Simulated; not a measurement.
## Run on FeSi₂ (P4/mmm) — field of 200 T on the spins

Method: DFT, PBE, all-electron LAPW, scalar-relativistic.

Command: `dft run input.yaml --threads 2 --pin off --max-ram 6144MiB --backend cpu --events-out ev --progress --plain --runs-dir out`

```yaml
crystal:
  lattice:
    - [2.684, 0.0, 0.0]
    - [0.0, 2.684, 0.0]
    - [0.0, 0.0, 5.128]
  atoms:
    - { symbol: Fe, position: [0.0, 0.0, 0.0], spin: 0.05 }
    - { symbol: Si, position: [0.5, 0.5, 0.27] }
    - { symbol: Si, position: [0.5, 0.5, 0.73] }
magnetization:
  spin_polarized: true
  magnetic_field: 200
kpoints:
  mp_grid: { grid: [11, 11, 6] }
scf:
  occupations: { method: fermi_dirac, width: 0.03 }
  convergence: { dr2_threshold: 1.0e-10 }
  lower_state_search: "off"
hamiltonian:
  xc: pbe
  pseudopotentials: { kind: all_electron, lapw: { basis_error: 0.001 } }
output:
  forces: true
  stress: true
  eigenvalues: false
```

The program prints:

```
settings of this run that can trade accuracy for cost: output.eigenvalues: false. Do not mix this run's numbers with those of runs without the same settings; the input reference describes each key
LAPW: plane waves up to 8.697 Å⁻¹, error target 1.0e-3 eV per atom; small_component_spin mean_spin; Si in spheres of 1.073 Å, 12 of its electrons in bands, Dirac shells []; Fe in spheres of 1.276 Å, 16 of its electrons in bands, Dirac shells [] (how accurate: hamiltonian.pseudopotentials.lapw.basis_error, Limitations)
Engine: dft
Pseudopotentials: kind: all_electron
Pseudopotential: Fe, LAPW, valence charge 16, lapw/all_electron/scalar/gaussian/Fe, Koelling and Harmon's equation, gaussian nucleus
Pseudopotential: Si, LAPW, valence charge 12, lapw/all_electron/scalar/gaussian/Si, Koelling and Harmon's equation, gaussian nucleus
Functional definition: PBE
  parameter kappa = 0.804
  parameter beta = 0.06672455060314922
  exchange = pbe_x(kappa = kappa, mu = beta*pi^2/3)
  correlation = pbe_c(beta = beta)
Crystal: 3 atoms, lattice volume = 36.941 Å³
Basis set: ecut = 288.1764078855448 eV, 403 PW (Γ), exchange–correlation at level 2
Bands: 25, of which v1, the nominal top of the filled ones, is band 20 counted from 1 (19 counted from 0)
Symmetry: 16 space group operations
Space group: P4/mmm (ITA 123), of the structure as read, at distance tolerance 3.3e-5 Å
Magnetic group: BNS 123.339 (UNI 999), of the structure as read, at distance tolerance 3.3e-5 Å
k-points: 84 of 726
Non-local potential: Fe, projectors of the file, none
Non-local potential: Si, projectors of the file, none
Initial density: superposition of atomic densities (chi_scale 0.1, normalization cell)
Starting moments: Σ|m| = 0.05 μB on 1 of 3 sites
Magnetic field: 200 T along the axis of the moments, on the spin alone (11.5768 meV per μB along it)
Initial wavefunctions: plane waves of lowest kinetic energy (no species holds an atomic orbital)
Functional: x = pbe(κ = 0.804, μ = 0.2195149727645171), c = pbe(β = 0.06672455060314922)
iter 1 solved again at ethr=1.88e-2 eV; its pass at ethr=1.00e-1 eV (dr2=7.53e0 eV) is discarded
SCF iter   1: F=—  HF=-50421.256047 eV  |F-HF|=—  |Δ(HF+E_count)|=         —  Δρ=3.86e-2 (↑3.84e-2 ↓3.86e-2)  dr2=7.53e0  dr2_m=9.42e-6  M=0.054 μB ∫|m|=0.055 μB  β_m=0.30  ethr=1.88e-2  ⟨swp⟩=2.0  Hψ=28430  notcnv=0
preconditioner: auto → Kerker (q_TF=auto, 2.765 Å⁻¹)  [metal: Δε(μ)=0.007 eV  Ē_g=8.726 eV  σ=0.030 eV  W_gap=0.06  n_scr=16 (ndim 8)  ℏωp=24.4 eV  f_vac=0.000  D(μ)=2.02/eV (n_scr^D=16)]
spin=Collinear: Kerker preconditioning applied to the charge; magnetization (m = ρ↑ − ρ↓) channel mixes plain (no charge-response kernel on spin).
iter 2 solved again at ethr=1.10e-3 eV; its pass at ethr=1.88e-2 eV (dr2=4.40e-1 eV) is discarded
SCF iter   2: F=—  HF=-50420.934889 eV  |F-HF|=—  |Δ(HF+E_count)|=   3.21e-1  Δρ=1.94e-2 (↑1.94e-2 ↓1.91e-2)  dr2=4.40e-1  dr2_m=1.50e-4  M=0.022 μB ∫|m|=0.029 μB  β_m=0.30  ethr=1.10e-3  ⟨swp⟩=2.0  Hψ=21281  notcnv=0
SCF iter   3: F=—  HF=-50420.324454 eV  |F-HF|=—  |Δ(HF+E_count)|=   6.10e-1  Δρ=2.31e-2 (↑2.30e-2 ↓2.31e-2)  dr2=2.88e0  dr2_m=4.19e-6  M=0.039 μB ∫|m|=0.044 μB  β_m=1.00  ethr=1.10e-3  ⟨swp⟩=3.0  Hψ=12792  notcnv=0
SCF iter   4: F=—  HF=-50419.820243 eV  |F-HF|=—  |Δ(HF+E_count)|=   5.04e-1  Δρ=5.46e-3 (↑5.46e-3 ↓5.42e-3)  dr2=1.53e-1  dr2_m=1.21e-5  M=0.042 μB ∫|m|=0.051 μB  β_m=1.00  ethr=1.10e-3  ⟨swp⟩=3.0  Hψ=12965  notcnv=0
SCF iter   5: F=—  HF=-50419.781165 eV  |F-HF|=—  |Δ(HF+E_count)|=         —  Δρ=2.43e-3 (↑2.43e-3 ↓2.37e-3)  dr2=3.55e-2  dr2_m=1.29e-5  M=0.050 μB ∫|m|=0.061 μB  β_m=1.00  ethr=3.83e-4  ⟨swp⟩=2.9  Hψ=12412  notcnv=0
the basis was enlarged: its passes take 950.6 KiB over the memory plan, 2 of 2 planned eigensolver slots
SCF iter   6: F=—  HF=-50419.770522 eV  |F-HF|=—  |Δ(HF+E_count)|=   1.06e-2  Δρ=1.76e-3 (↑1.74e-3 ↓1.76e-3)  dr2=5.01e-3  dr2_m=5.92e-6  M=0.054 μB ∫|m|=0.068 μB  β_m=1.00  ethr=8.89e-5  ⟨swp⟩=2.8  Hψ=12294  notcnv=0
SCF iter   7: F=—  HF=-50419.769325 eV  |F-HF|=—  |Δ(HF+E_count)|=   1.20e-3  Δρ=8.28e-4 (↑8.23e-4 ↓8.28e-4)  dr2=1.31e-3  dr2_m=2.31e-6  M=0.055 μB ∫|m|=0.072 μB  β_m=1.00  ethr=1.25e-5  ⟨swp⟩=2.0  Hψ=11301  notcnv=0
SCF iter   8: F=—  HF=-50419.769425 eV  |F-HF|=—  |Δ(HF+E_count)|=   1.00e-4  Δρ=4.30e-4 (↑4.30e-4 ↓4.00e-4)  dr2=3.37e-4  dr2_m=2.63e-6  M=0.058 μB ∫|m|=0.076 μB  β_m=1.00  ethr=3.28e-6  ⟨swp⟩=2.0  Hψ=11323  notcnv=0
SCF iter   9: F=—  HF=-50419.769397 eV  |F-HF|=—  |Δ(HF+E_count)|=   2.87e-5  Δρ=1.87e-4 (↑1.43e-4 ↓1.87e-4)  dr2=3.64e-5  dr2_m=1.88e-6  M=0.061 μB ∫|m|=0.079 μB  β_m=1.00  ethr=8.43e-7  ⟨swp⟩=2.1  Hψ=11325  notcnv=0
SCF iter  10: F=—  HF=-50419.769405 eV  |F-HF|=—  |Δ(HF+E_count)|=   8.22e-6  Δρ=1.04e-4 (↑8.39e-5 ↓1.04e-4)  dr2=6.01e-6  dr2_m=1.44e-6  M=0.063 μB ∫|m|=0.082 μB  β_m=0.30  ethr=9.11e-8  ⟨swp⟩=2.5  Hψ=11381  notcnv=0
Mixer restart at iter 10: flushing history
spin-set hold released at iteration 10 (site moments contracting): the magnetisation degrees of freedom join the quasi-Newton model from the next iteration; the mixer history was flushed
[...]
SCF iter  15: F=—  HF=-50419.769438 eV  |F-HF|=—  |Δ(HF+E_count)|=   8.97e-6  Δρ=5.85e-5 (↑5.42e-5 ↓5.85e-5)  dr2=8.19e-8  dr2_m=1.04e-6  M=0.074 μB ∫|m|=0.098 μB  β_m=0.62  ethr=1.09e-9  ⟨swp⟩=3.0  Hψ=12438  notcnv=0
SCF iter  16: F=—  HF=-50419.769477 eV  |F-HF|=—  |Δ(HF+E_count)|=   3.97e-5  Δρ=6.33e-5 (↑6.33e-5 ↓5.53e-5)  dr2=1.90e-6  dr2_m=8.77e-7  M=0.091 μB ∫|m|=0.121 μB  β_m=0.57  ethr=2.05e-10  ⟨swp⟩=4.0  Hψ=14620  notcnv=0
SCF iter  17: F=—  HF=-50419.769522 eV  |F-HF|=—  |Δ(HF+E_count)|=   4.51e-5  Δρ=8.14e-5 (↑8.14e-5 ↓5.25e-5)  dr2=4.34e-6  dr2_m=1.08e-6  M=0.108 μB ∫|m|=0.145 μB  β_m=0.37  ethr=2.05e-10  ⟨swp⟩=4.0  Hψ=14624  notcnv=0
SCF iter  18: F=—  HF=-50419.769468 eV  |F-HF|=—  |Δ(HF+E_count)|=   5.41e-5  Δρ=8.27e-5 (↑8.27e-5 ↓5.42e-5)  dr2=5.25e-6  dr2_m=9.55e-7  M=0.087 μB ∫|m|=0.116 μB  β_m=0.15  ethr=2.05e-10  ⟨swp⟩=4.0  Hψ=14730  notcnv=0
SCF iter  19: F=—  HF=-50419.769426 eV  |F-HF|=—  |Δ(HF+E_count)|=   4.26e-5  Δρ=9.39e-5 (↑9.39e-5 ↓5.51e-5)  dr2=5.92e-6  dr2_m=1.18e-6  M=0.070 μB ∫|m|=0.092 μB  β_m=0.56  ethr=2.05e-10  ⟨swp⟩=4.0  Hψ=14641  notcnv=0
SCF iter  20: F=—  HF=-50419.768800 eV  |F-HF|=—  |Δ(HF+E_count)|=   6.26e-4  Δρ=3.99e-4 (↑3.99e-4 ↓2.58e-4)  dr2=7.29e-5  dr2_m=3.40e-5  M=0.002 μB ∫|m|=0.014 μB  β_m=0.11  ethr=2.05e-10  ⟨swp⟩=5.0  Hψ=17075  notcnv=0  recentre
SCF iter  21: F=—  HF=-50419.769588 eV  |F-HF|=—  |Δ(HF+E_count)|=   7.88e-4  Δρ=5.08e-5 (↑5.08e-5 ↓3.99e-5)  dr2=1.88e-6  dr2_m=4.34e-7  M=0.133 μB ∫|m|=0.179 μB  β_m=0.27  ethr=2.05e-10  ⟨swp⟩=5.1  Hψ=18325  notcnv=0
SCF iter  22: F=—  HF=-50419.769599 eV  |F-HF|=—  |Δ(HF+E_count)|=   1.14e-5  Δρ=2.77e-5 (↑2.27e-5 ↓2.77e-5)  dr2=1.59e-7  dr2_m=1.72e-7  M=0.145 μB ∫|m|=0.195 μB  β_m=0.34  ethr=2.05e-10  ⟨swp⟩=4.0  Hψ=14346  notcnv=0
SCF iter  23: F=—  HF=-50419.769557 eV  |F-HF|=—  |Δ(HF+E_count)|=   4.26e-5  Δρ=6.65e-5 (↑6.65e-5 ↓5.09e-5)  dr2=4.50e-7  dr2_m=1.16e-6  M=0.120 μB ∫|m|=0.161 μB  β_m=0.32  ethr=2.05e-10  ⟨swp⟩=4.1  Hψ=15015  notcnv=0  recentre
SCF iter  24: F=—  HF=-50419.769600 eV  |F-HF|=—  |Δ(HF+E_count)|=   4.31e-5  Δρ=1.07e-5 (↑1.07e-5 ↓1.07e-5)  dr2=9.06e-8  dr2_m=2.73e-8  M=0.141 μB ∫|m|=0.189 μB  β_m=0.56  ethr=2.05e-10  ⟨swp⟩=4.1  Hψ=14776  notcnv=0
SCF iter  25: F=—  HF=-50419.769600 eV  |F-HF|=—  |Δ(HF+E_count)|=   2.85e-7  Δρ=1.78e-5 (↑1.46e-5 ↓1.78e-5)  dr2=4.44e-8  dr2_m=8.46e-8  M=0.145 μB ∫|m|=0.195 μB  β_m=0.78  ethr=2.05e-10  ⟨swp⟩=3.5  Hψ=13110  notcnv=0
SCF iter  26: F=—  HF=-50419.769601 eV  |F-HF|=—  |Δ(HF+E_count)|=   4.34e-7  Δρ=1.27e-5 (↑1.27e-5 ↓7.98e-6)  dr2=3.45e-8  dr2_m=3.22e-8  M=0.144 μB ∫|m|=0.194 μB  β_m=0.61  ethr=1.11e-10  ⟨swp⟩=3.0  Hψ=12151  notcnv=0
SCF iter  27: F=—  HF=-50419.769601 eV  |F-HF|=—  |Δ(HF+E_count)|=   2.44e-7  Δρ=4.07e-6 (↑2.42e-6 ↓4.07e-6)  dr2=1.85e-8  dr2_m=2.76e-9  M=0.143 μB ∫|m|=0.192 μB  β_m=0.80  ethr=8.62e-11  ⟨swp⟩=3.0  Hψ=12552  notcnv=0
SCF iter  28: F=—  HF=-50419.769601 eV  |F-HF|=—  |Δ(HF+E_count)|=   4.57e-8  Δρ=2.90e-6 (↑2.90e-6 ↓1.44e-6)  dr2=9.42e-9  dr2_m=9.98e-10  M=0.143 μB ∫|m|=0.192 μB  β_m=0.90  ethr=4.62e-11  ⟨swp⟩=3.0  Hψ=11884  notcnv=0
SCF iter  29: F=—  HF=-50419.769601 eV  |F-HF|=—  |Δ(HF+E_count)|=   2.15e-8  Δρ=5.20e-7 (↑5.20e-7 ↓5.08e-7)  dr2=3.83e-10  dr2_m=9.18e-12  M=0.143 μB ∫|m|=0.192 μB  β_m=0.85  ethr=2.35e-11  ⟨swp⟩=3.0  Hψ=12213  notcnv=0
SCF iter  30: F=-50419.769601 eV  HF=-50419.769601 eV  |F-HF|=4.37e-11  |Δ(HF+E_count)|=  7.20e-10  Δρ=1.92e-7 (↑1.91e-7 ↓1.92e-7)  dr2=8.39e-11  dr2_m=1.48e-12  M=0.143 μB ∫|m|=0.192 μB  ethr=1.85e-12 (applied; sched 1.00e-12)  ⟨swp⟩=2.3  Hψ=11355  notcnv=0
SCF 1 converged in 30 iterations: F = -50419.769601 eV  dr2 = 8.39e-11
SCF converged after 30 iterations
Magnetization: 0.1430 μB (20.0715 up, 19.9285 down)
Absolute magnetization: 0.1920 μB (∫|ρ↑−ρ↓|)
Spin contamination: 0.0021 ħ² per cell (⟨S²⟩ above its minimum at these occupations)
Per-site moments (μB) at R_I (Å): [(0.1539013133431002, 1.276288444266721), (-0.004056345605021328, 1.0729527585736645), (-0.004056345605021328, 1.0729527585736645)]
Free energy (F): -50419.769601 eV
Harris-Foulkes:  -50419.769601 eV  (|F-HF|=4.37e-11)
Internal energy: -50419.766545 eV  (E = F + TS)
E sigma→0 (E₀):  -50419.768073 eV
Entropy (-TS):   -0.003056 eV (-1.019 meV/atom)
Fermi energy:    15.763832 eV
--- Per-component energies (eV) ---
  E_band       = -1566.289667
  E_kinetic    = 50942.417001
  E_xc         = -2663.286007
  E_zeeman     = -0.001656  (= −μ_B·B·M)
  E_electrostatic = -98698.895884  (all electrons and nuclei)
  E_smearing   = -0.003056  (= −TS)
  E_closure    = 0.000000  (closes the sum)
  E_atoms      = -50398.718381  (free atoms, spherical and without spin; not in F)
  Σ components = -50419.769601   (vs F -50419.769601, Δ=0.00e0)
  Basis errors (estimates in eV, not in F): energy 3.8e-4 per atom: plane waves 3.2e-4 (1.8e-4 summed), levels above the bands 3.2e-48, relativity 1.2e-8, radial functions 5.5e-5, core shells 1.7e-9; eigenvalues (radial functions only) 1.6e-6; not estimated: angular momenta, meshes, grids; target (lapw.basis_error) 1.0e-3; muffin-tin radii Si 1.073 Å, Fe 1.276 Å
--- Forces (eV/Å), atoms counted from 1 ---
  atom   1  Fe    -0.00000000     0.00000000     0.00000000
  atom   2  Si     0.00000000     0.00000000     0.43770346
  atom   3  Si     0.00000000     0.00000000    -0.43770346
  max |Σ_I F_I| component: 4.44e-31 eV/Å
--- Stress (GPa, compression-positive) ---
        4.616311       0.000000       0.000000
        0.000000       4.616311       0.000000
        0.000000       0.000000       2.041244
  P = ⅓ Tr σ = 3.7580 GPa (37.580 kbar)
settings of this run that can trade accuracy for cost: output.eigenvalues: false. Do not mix this run's numbers with those of runs without the same settings; the input reference describes each key
```

Site moments (μB): Fe1 0.15, Si2 0.00, Si3 0.00. Cell moment 0.14 μB.

The magnetic group in the log treats spin as a scalar label, without spin–orbit coupling.

The runs typed with the search for lower states off end where their start leads. These are results for the start and cell typed. The real compound can order otherwise, in a larger cell, or not at all, since semilocal functionals at zero temperature often overstate magnetism.

It took 52 s on 2 threads of Arm Neoverse V2 (shared host), peak memory 0.65 GiB.
